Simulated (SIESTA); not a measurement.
Ti4Ag in SIESTA: the effect of Hubbard term

Slab: Ti4Ag, a slab with vacuum.

```
CELL_PARAMETERS angstrom
2.94533 0.00000 0.00000
0.00000 2.94533 0.00000
0.00000 0.00000 22.76806
ATOMIC_POSITIONS crystal
Ti 0.50000 0.50000 0.32941
Ti 0.00000 0.00000 0.41093
Ag 0.50000 0.50000 0.50000
Ti 0.00000 0.00000 0.58907
Ti 0.50000 0.50000 0.67059
```

Alike in all runs:

| Quantity | Value |
| --- | --- |
| Program | SIESTA 5.4.2 |
| Task | single point |
| Functional | PBE |
| Potentials or basis | PseudoDojo 0.4 standard (PBE files) |
| Basis | DZP (energy shift 0.003 Ry; two zetas on semicore shells) |
| Grid cutoff | 800 Ry |
| Energy shift | 0.003 Ry |
| k mesh | 9 × 9 × 1 |
| Occupations | fermi-dirac, width 0.05 eV |
| Spin | no spin polarisation |
| dipole correction | yes |
| Hubbard projector method | 1 |
| U from the first cycle | yes |

| Hubbard term | largest force (eV/Å) |
| --- | --- |
| none | ? |
| Ag d U = 2 eV, Ti d U = 2 eV | 0.16 |
| Ag d U = 4 eV, Ti d U = 4 eV | 0.67 |

Task: What does the run with Hubbard term none give?

Result: Largest force 0.42 eV/Å.

Caveats: U without spin polarisation on a metal has little footing (some runs); the U is typed as a test and isn't derived for this compound (some runs).

Wall time of the runs with 5 atoms in the input: PBE single point, 3.3 min; PBE+U single point (2 runs), 5.2 to 9.5 min each. They ran on one thread of Arm Neoverse V1. Launch command of the longest: `siesta < Ti4Ag.fdf > Ti4Ag.out 2>&1`. The times give a sense of scale, and aren't a controlled comparison. The hosts were shared with other jobs.
